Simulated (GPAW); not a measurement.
Runs of GPAW 26.7.0 on Al. The structure is cubic, space group Fm-3m (No. 225). The conventional cell has a = 4.050 Å, b = 4.050 Å, c = 4.050 Å, α = 90.00°, β = 90.00°, γ = 90.00°. Al (site symmetry m-3m) has 12 Al at 2.86 Å as nearest neighbours. 

```csv
task,level,potentials or basis,cell,smearing,optimizer,fmax,max steps,convergence,band path,gap on the mesh (eV),pressure (GPa),V0 of scaled cells (Å³/atom),B0 (GPa)
relaxation of cell and atoms,RPBE+D3(BJ),"the program's PAW data sets (release 1.2.1) made for this functional, pw",relaxed,fermi-dirac 0.05 eV,FIRE,0.02 eV/Å,40,density=1e-05 forces=0.0001,-,none,-0.2,-,-
band structure,r2SCAN,"GPAW PAW data sets (gpaw-data 1.2.1), pw",as given,fermi-dirac 0.05 eV,-,-,-,-,"GXWKGLUWLK,UX",-,(b),-,-
single point,PBE,"GPAW PAW data sets (gpaw-data 1.2.1), pw",as given,gaussian 0.027 eV,-,-,-,-,-,none,-0.4,-,-
single point,PBE,"GPAW PAW data sets (gpaw-data 1.2.1), pw",as given,gaussian 0.014 eV,-,-,-,-,-,none,-0.4,-,-
equation of state,PW91,"PAW data sets generated in the run's folder for this functional, pw",as given,fermi-dirac 0.05 eV,-,-,-,-,-,-,-,16.63,76
band structure,rSCAN,"GPAW PAW data sets (gpaw-data 1.2.1), pw",as given,fermi-dirac 0.05 eV,-,-,-,-,"GXWKGLUWLK,UX",-,-2.8,-,-
equation of state,LDA,"JTH PAW 2.0, LDA, pw",as given,fermi-dirac 0.05 eV,-,-,-,-,-,-,-,15.78,(a)
band structure,mBEEF,"GPAW PAW data sets (gpaw-data 1.2.1), pw",as given,fermi-dirac 0.05 eV,-,-,-,-,"GXWKGLUWLK,UX",-,-2.6,-,-
```

Alike in all rows: no spin polarisation; k mesh 11 × 11 × 11; cutoff (eV) 600.

Problem. Estimate the missing entries.

Solution. (a) 85; (b) -3.3.

Caveats: the PAW data sets were made with another functional, which shifts forces and pressure a little (some runs); the real-space grid changes only in steps as the cell moves (some runs); the volume moved by over 15 % at a fixed basis, so the end points are rough (some runs); the volume moved by -18 % from the deposited cell, more than functionals usually miss (some runs); pairwise dispersion overbinds metals, which lowers pressure and volume (some runs); the program truncates these outside data sets (some runs).

A k mesh can miss the band edges.

A gap of «none» marks a metal or a gap under the smearing width.

Not every run made on this cell is shown here.

Wall-clock times: PBE single point (2 runs), 6.4 to 6.6 s each; PW91 equation of state, 16 s; rSCAN band structure, 27 s; r2SCAN band structure, 28 s; mBEEF band structure, 32 s; LDA equation of state, 39 s; RPBE+D3(BJ) cell relaxation, 58 s. They ran on one thread of various AMD EPYC, Arm Neoverse and Intel Xeon processors. This isn't a like-for-like benchmark. The hosts were shared with other jobs.
